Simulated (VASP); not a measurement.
# AlP (F-43m) in VASP: further runs

Runs on AlP. Level: LDA. Tasks: single point.

Everything below comes from runs of VASP 6.6.1. Logs are shortened: lines on timing, memory, paths and dates and some standing lists are left out, and cuts for length are marked.

**Measured values to compare with.**

From a printed reference work, data compilation, for a bulk crystal of AlP at 4.2 K: band gap 2.505 eV (indirect).

How close the calculation comes is told below.

### Step 1. The cell of the first run

It takes space group F-43m (No. 216, cubic). Conventional cell: a = 5.451 Å, b = 5.451 Å, c = 5.451 Å, α = 90.00°, β = 90.00°, γ = 90.00°. Within 3.1 Å of P (site symmetry -43m) lie 4 Al at 2.36 Å. Within 3.1 Å of Al (site symmetry -43m) lie 4 P at 2.36 Å.

### Step 2. Single point, LDA

Contents of INCAR:

```
  ALGO = Normal
  EDIFF = 1E-6
  ENCUT = 500
  GGA = CA
  GGA_COMPAT = False
  ISIF = 2
  ISMEAR = -1
  LASPH = True
  LCHARG = False
  LREAL = False
  LWAVE = False
  NBANDS = 11
  NELM = 120
  PREC = Accurate
  SIGMA = 0.05
```

Contents of KPOINTS:

```
k-points
0
Gamma
  10 10 10
```

Contents of POSCAR:

```
AlP
1.0
    0.0000000000      2.7255000000      2.7255000000
    2.7255000000      0.0000000000      2.7255000000
    2.7255000000      2.7255000000      0.0000000000
P Al
1 1
Direct
    0.7500000000      0.7500000000      0.7500000000
    0.0000000000      0.0000000000      0.0000000000
```

Potentials or basis: VASP PAW LDA potentials, release 64 (P, Al).

Command:

```sh
$ cat potpaw_LDA.64/P/POTCAR potpaw_LDA.64/Al/POTCAR > POTCAR
$ mpirun -np 1 vasp_std > vasp.out
```

OUTCAR:

```text
EDIFF = 1E-6
   ENCUT = 500
   GGA = CA
   ISIF = 2
   ISMEAR = -1
   LASPH = True
   LREAL = False
   NELM = 120
   PREC = Accurate

 ion  position               nearest neighbor table
   1  0.750  0.750  0.750-   2 2.36   2 2.36   2 2.36   2 2.36
   2  0.000  0.000  0.000-   1 2.36   1 2.36   1 2.36   1 2.36

  LATTYP: Found a face centered cubic cell.
 ALAT       =     5.4510000000

  Lattice vectors:

 A1 = (   0.0000000000,   2.7255000000,   2.7255000000)
 A2 = (   2.7255000000,   0.0000000000,   2.7255000000)
 A3 = (   2.7255000000,   2.7255000000,   0.0000000000)

Analysis of symmetry for initial positions (statically):
=====================================================================
 Subroutine PRICEL returns:
 Original cell was already a primitive cell.

 Routine SETGRP: Setting up the symmetry group for a
 face centered cubic supercell.

 Subroutine GETGRP returns: Found 24 space group operations
 (whereof 24 operations were pure point group operations)
 out of a pool of 48 trial point group operations.

The static configuration has the point symmetry T_d .

Analysis of symmetry for dynamics (positions and initial velocities):
=====================================================================
 Subroutine PRICEL returns:
 Original cell was already a primitive cell.

 Routine SETGRP: Setting up the symmetry group for a
 face centered cubic supercell.

 Subroutine GETGRP returns: Found 24 space group operations
 (whereof 24 operations were pure point group operations)
 out of a pool of 48 trial point group operations.

The dynamic configuration has the point symmetry T_d .

 Subroutine INISYM returns: Found 24 space group operations
 (whereof 24 operations are pure point group operations),
 and found     1 'primitive' translations

----------------------------------------------------------------------------------------

                                     Primitive cell

  volume of cell :      40.4919

  direct lattice vectors                    reciprocal lattice vectors
     0.000000000  2.725500000  2.725500000    -0.183452578  0.183452578  0.183452578
     2.725500000  0.000000000  2.725500000     0.183452578 -0.183452578  0.183452578
     2.725500000  2.725500000  0.000000000     0.183452578  0.183452578 -0.183452578

  length of vectors
     3.854439064  3.854439064  3.854439064     0.317749185  0.317749185  0.317749185

[... 86 lines left out ...]
   ISIF   =      2    stress and relaxation
   ISYM   =      2    0-nonsym 1-usesym 2-fastsym
   POTIM  = 0.5000    time-step for ionic-motion
   TEBEG  =    0.0;   TEEND  =   0.0 temperature during run
   PSTRESS=    0.0 pullay stress
   NELECT =       8.0000    total number of electrons
   NUPDOWN=      -1.0000    fix difference up-down
   EMIN   =  10.00;   EMAX   =-10.00  energy-range for DOS
   EFERMI =   0.00;   METHOD = LEGACY
   ISMEAR =    -1;   SIGMA  =   0.05  broadening in eV -4-tet -1-fermi 0-gaus
   EFERMI_NEDOS =   21; number of points for ismear=-14 and -15
   IALGO  =     38    algorithm
   IMIX   =      4    mixing-type and parameters
     AMIX     =   0.40;   BMIX     =  1.00
     AMIX_MAG =   1.60;   BMIX_MAG =  1.00
  volume/ion in A,a.u.               =      20.25       136.63
  Fermi-wavevector in a.u.,A,eV,Ry     =   0.953488  1.801831 12.369596  0.909140
  Thomas-Fermi vector in A             =   2.082148
   LORBIT       =      0    0 simple, 1 ext, 2 COOP (PROOUT), +10 PAW based schemes
   GGA     = CA    functional components
   LHFCALC =     F    Hartree Fock is set to
   AEXX    =    0.0000 exact exchange contribution
   IVDW    =     0    specifies the selected vdW correction
   LEPSILON=     F    determine dielectric tensor
   LRPA    =     F    only Hartree local field effects (RPA)
 non-spin polarized calculation
  energy-cutoff  :      500.00
  volume of cell :       40.49
 maximum number of plane-waves:      1056
   NGX = 13   NGY = 13   NGZ = 13

 number of electron       8.0000000 magnetization

 Free energy of the ion-electron system (eV)
  ---------------------------------------------------
  ext. energy  EPLUGINS =         0.00000000
  ---------------------------------------------------
  free energy    TOTEN  =       -11.41241741 eV

  energy without entropy =      -11.41241741  energy(sigma->0) =      -11.41241741

 E-fermi :   5.2339     XC(G=0):  -9.4681

 val. band max:        4.4951816380   @ k =   0.0000   0.0000   0.0000
 cond. band min:       5.9279703926   @ k =   0.5000   0.5000   0.0000
 fundamental gap:      1.4327887547
 Fermi energy:         5.2339045527

 k-point     1 :       0.0000    0.0000    0.0000
  band No.  band energies     occupation
      1      -7.0385      2.00000
      2       4.4952      2.00000
      3       4.4952      2.00000
      4       4.4952      2.00000
      5       7.6562      0.00000
      6       8.9750      0.00000
      7       8.9750      0.00000
      8       8.9750      0.00000
      9      13.3140      0.00000
     10      13.3140      0.00000
     11      14.5132      0.00000
[... 309 lines left out ...]
 k-point    24 :       0.4000    0.3000    0.0000
  band No.  band energies     occupation
      1      -5.3657      2.00000
      2       0.1537      2.00000
      3       2.3948      2.00000
      4       2.7290      2.00000
      5       6.7525      0.00000
      6       7.8251      0.00000
      7      12.3823      0.00000
      8      12.6652      0.00000
      9      14.9614      0.00000
     10      15.9901      0.00000
     11      17.9703      0.00000

 [... further k-points ...]

------------------------ aborting loop because EDIFF is reached ----------------------------------------

  FORCE on cell =-STRESS in cart. coord.  units (eV):
  Direction    XX          YY          ZZ          XY          YZ          ZX
  --------------------------------------------------------------------------------------
  -------------------------------------------------------------------------------------
  Total       -0.1989736     -0.1989736     -0.1989736      0.0000000      0.0000000      0.0000000
  in kB       -7.8729493     -7.8729493     -7.8729493      0.0000000      0.0000000      0.0000000
  external PRESSURE =      -7.8729493 kB  Pullay stress =       0.0000000 kB

 VOLUME and BASIS-vectors are now :
 -----------------------------------------------------------------------------
  energy-cutoff  :      500.00
  volume of cell :       40.49
      direct lattice vectors                 reciprocal lattice vectors
     0.000000000  2.725500000  2.725500000    -0.183452578  0.183452578  0.183452578
     2.725500000  0.000000000  2.725500000     0.183452578 -0.183452578  0.183452578
     2.725500000  2.725500000  0.000000000     0.183452578  0.183452578 -0.183452578

 POSITION                                       TOTAL-FORCE (eV/Angst)
 -----------------------------------------------------------------------------------
      4.08825      4.08825      4.08825        -0.000000      0.000000      0.000000
      0.00000      0.00000      0.00000         0.000000     -0.000000     -0.000000
 -----------------------------------------------------------------------------------
    total drift:                                0.000000      0.000000      0.000000

  FREE ENERGIE OF THE ION-ELECTRON SYSTEM (eV)
  ---------------------------------------------------
  free  energy   TOTEN  =       -11.4124174148 eV

  energy  without entropy=      -11.4124174056  energy(sigma->0) =      -11.41241741
```

stdout:

```text
POSCAR found type information on POSCAR P Al
 POSCAR found :  2 types and       2 ions
 scaLAPACK will be used
 LDA part: xc-table for (Slater(with rela. corr.)+CA(PZ))
 , standard interpolation
 POSCAR, INCAR and KPOINTS ok, starting setup
 FFT: planning ... GRIDC
 FFT: planning ... GRID_SOFT
 FFT: planning ... GRID
 WAVECAR not read
 entering main loop
```

Wall time 8.5 s (1 thread of AMD EPYC 9R45 (Zen 5), shared host); peak memory 0.11 GiB.

What came out:

| Item | Value |
| --- | --- |
| Free energy | -11.4124 eV |
| Pressure | -0.8 GPa |
| Band gap on the k mesh | 1.43 eV, indirect (least direct gap 3.16 eV) |

### Step 3. Single point, LDA

Contents of INCAR:

```
SYSTEM = AlP
PREC = Accurate ; ENCUT = 500
EDIFF = 1E-6 ; ISMEAR = -1
SIGMA = 0.05 ; LREAL = .False.
LASPH = .True. ; NELM = 120
ALGO = Normal ; ISIF = 2
LWAVE = .False. ; LCHARG = .False.
GGA = CA ; NBANDS = 11
GGA_COMPAT = .False.
```

Contents of KPOINTS:

```
regular mesh
0
Gamma
  12 12 12
  0 0 0
```

POSCAR is that of step 2.

Potentials or basis: VASP PAW LDA potentials, release 64 (P, Al).

Command:

```sh
$ cat potpaw_LDA.64/P/POTCAR potpaw_LDA.64/Al/POTCAR > POTCAR
$ mpirun -np 1 vasp_std > vasp.out
```

Run time: 12 s. Hardware: 1 thread of AMD EPYC 9R45 (Zen 5), shared host; peak memory 0.12 GiB.

Results (log left out):

* Free energy: -11.4125 eV
* Pressure: -0.8 GPa
* Band gap on the k mesh: 1.43 eV, indirect (least direct gap 3.16 eV)

Levels at points of the mesh, in eV from the valence-band top:
| k point | band 1 | band 2 | band 3 | band 4 | band 5 | band 6 | band 7 | band 8 | band 9 |
| --- | --- | --- | --- | --- | --- | --- | --- | --- | --- |
| (0.00, 0.00, 0.00) | -11.53 | 0.00 | 0.00 | 0.00 | 3.16 | 4.48 | 4.48 | 4.48 | 8.82 |
| (0.50, 0.00, 0.00) | -9.82 | -5.60 | -0.77 | -0.77 | 2.69 | 4.73 | 4.73 | 8.08 | 11.52 |
| (0.50, 0.50, 0.00) | -9.15 | -5.37 | -2.13 | -2.13 | 1.43 | 2.33 | 10.93 | 10.93 | 11.88 |

### Step 4. Against experiment

Step 2. A measured gap of AlP is 2.505 eV (indirect; 4.2 K; a printed reference work, data compilation); the calculated 1.43 eV misses it by -1.07 eV. The value is that of LDA on a finite k mesh, which can miss the band edges, without temperature or zero-point motion. Semilocal functionals fall short of measured gaps as a rule.

Step 3. A measured gap of AlP is 2.505 eV (indirect; 4.2 K; a printed reference work, data compilation); the calculated 1.43 eV misses it by -1.07 eV. The value is that of LDA on a finite k mesh, which can miss the band edges, without temperature or zero-point motion. Semilocal functionals fall short of measured gaps as a rule.
